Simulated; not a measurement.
# Te2Au: properties at the relaxed cell

One table from this session's results is given with a row withheld; the runs are named, their logs left out.

Program: an electronic-structure code. Level of theory: DFT PBE, scalar-relativistic, plane waves, PAW. These are calculated values, not measurements.

## Starting point

It takes space group C2/m (No. 12, monoclinic). Conventional cell: a = 7.317 Å, b = 4.229 Å, c = 5.188 Å, α = 90.00°, β = 90.01°, γ = 90.00°. Around Te (site symmetry m) lie 3 Au at 2.80 to 2.90 Å. Au (site symmetry 2/m) is surrounded by 6 Te at 2.80 to 2.90 Å.

Cell or atoms stand a little off a more symmetric structure (P-3m1 at a tolerance of 0.3 Å), so results at this geometry aren't those of that ideal crystal.

As a file:

```xyz
3
Lattice="3.6583 -2.1147 0.0007 3.6583 2.1147 0.0007 -0.0024 0.0000 5.1884" Properties=species:S:1:pos:R:3 pbc="T T T"
Te    4.9505    0.0000    1.5008
Te    2.3637    0.0000    3.6891
Au    0.0000    0.0000    0.0000
```

It is the result of an earlier relaxation at this level (volume 26.76 Å³/atom; gap on the mesh: none (metal)).

The first run:

The input, input.yaml:

```yaml
crystal:
  lattice:
    - [3.6583071902, -2.1147392462, 0.0007349037]
    - [3.6583071902, 2.1147392462, 0.0007349037]
    - [-0.0023839191, 0.0, 5.1884203833]
  atoms:
    - { symbol: Te, position: [0.6767034481, 0.6767034481, 0.2890602269] }
    - { symbol: Te, position: [0.3232965519, 0.3232965519, 0.7109397731] }
    - { symbol: Au, position: [0.0, 0.0, 0.0] }
basis:
  ecutwfc: 420
kpoints:
  mp_grid: { grid: [12, 12, 8] }
hamiltonian:
  xc: pbesol
scf:
  occupations: { method: gaussian, width: 0.1 }
output:
  forces: true
  stress: true
  eigenvalues: true
relax:
  adjacent_minimum: "off"
  f_tol: 0.005
  max_steps: 50
  cell: { stress_tol: 0.05 }
```

On the command line:

```sh
dft run input.yaml --threads 2 --pin off --max-ram 5120MiB --backend cpu --events-out ev --progress --plain --runs-dir out
```

Among the steps run: Relaxing with PBEsol; Relaxing with PBE+D3(BJ); The cell under LDA; Relaxing with r2SCAN.

One table of the session follows, with a row left open; its other results are not shown here.

It belongs to the step «One structure, several functionals». 

```
functional  a (Å)  b (Å)  c (Å)  volume (Å³/atom)
       PBE  4.226  4.226  5.188             26.76
    PBEsol  4.156  4.156  5.083             25.34
PBE+D3(BJ)  4.167  4.167  5.086             25.49
       LDA  4.125  4.125  5.055             24.82
    r2SCAN      ?      ?      ?                 ?
```

Q: Estimate the row for r2SCAN from the others.

The run gave: a (Å): 4.190; b (Å): 4.190; c (Å): 5.185; volume (Å³/atom): 26.31. In the column «a (Å)» it lies between PBE+D3(BJ) (4.167) and PBE (4.226).

Wall times with 3 atoms in the input, where recorded: PBE+D3(BJ) cell relaxation, 2.9 min; LDA cell relaxation, 3 min; PBEsol cell relaxation, 3.1 min; PBE cell relaxation, 3.9 min; r2SCAN cell relaxation, 4.3 min. They ran on 2 threads of Arm Neoverse V1. The times give a sense of scale, and aren't a controlled comparison. The hosts were shared with other jobs. The program was a development build.
